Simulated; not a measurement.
**Cs3Sb under changes of volume**

One of the cells (49.395 Å³/atom); the others are scaled copies at fixed shape and fractional positions:

```
Cs Sb
1.0
     0.00000    4.62278    4.62278
     4.62278    0.00000    4.62278
     4.62278    4.62278    0.00000
Cs Sb
3 1
Direct
  0.50000 0.50000 0.50000
  0.25000 0.25000 0.25000
  0.75000 0.75000 0.75000
  0.00000 0.00000 0.00000
```

The cell comes from a database or a generator and needn't be the stable form of this composition.

```yaml
Program: an electronic-structure code
Functional: PBE
Potentials_or_basis: built-in PAW
Cutoff: "420 eV (not typed: the program's choice for these potentials)"
k_mesh: 5 × 5 × 5
Occupations: fermi-dirac, width 0.05 eV
Spin: no spin polarisation
```

```tsv
volume (Å³/atom)	energy over the lowest point (meV/atom)	pressure (GPa)	gap on the mesh (eV)
46.431	13.71	1.1	0.98
47.419	?	?	?
48.407	3.83	0.5	0.83
49.395	1.24	0.3	0.76
50.383	0.02	0.1	0.69
51.370	0.00	-0.1	0.63
52.358	1.08	-0.3	0.57
```

Problem. What does the run at 47.419 Å³/atom give?

Solution. Energy over the lowest point 7.93 meV/atom; pressure 0.8 GPa; gap on the mesh 0.90 eV.

Worked out: A Birch-Murnaghan fit of order 3 (a polynomial in V^(-2/3)) to the other rows has its minimum at 50.88 Å³/atom with B0 = V·E''(V) = 9.6 GPa and B' = 4.6. It gives 7.93 meV/atom at 47.419 Å³/atom, against the run's 7.93, and -dE/dV = 0.8 GPa, against 0.8. A straight line through the other rows of the gap, of slope -3.42 eV per unit of ln V, gives 0.90 eV, against the run's 0.90.

Energies are extrapolated to zero smearing.

Caveats: odd divisions of the mesh miss points on the zone boundary, where band edges often lie, so the gap on the mesh can be too wide; spin-orbit coupling is left out, which moves the levels of the heavy elements.

A mesh can miss the band edges.

Timing: 7 timed runs behind this (PBE single point; inputs of 4 atoms) took 2 to 2.8 s of wall time each (median 2.3 s), on 2 threads of Arm Neoverse V1. Launch command: `dft run input.yaml --threads 2 --pin off --max-ram 5120MiB --backend cpu --events-out ev --progress --plain --runs-dir out`. The hosts were shared with other jobs. The program was a development build.
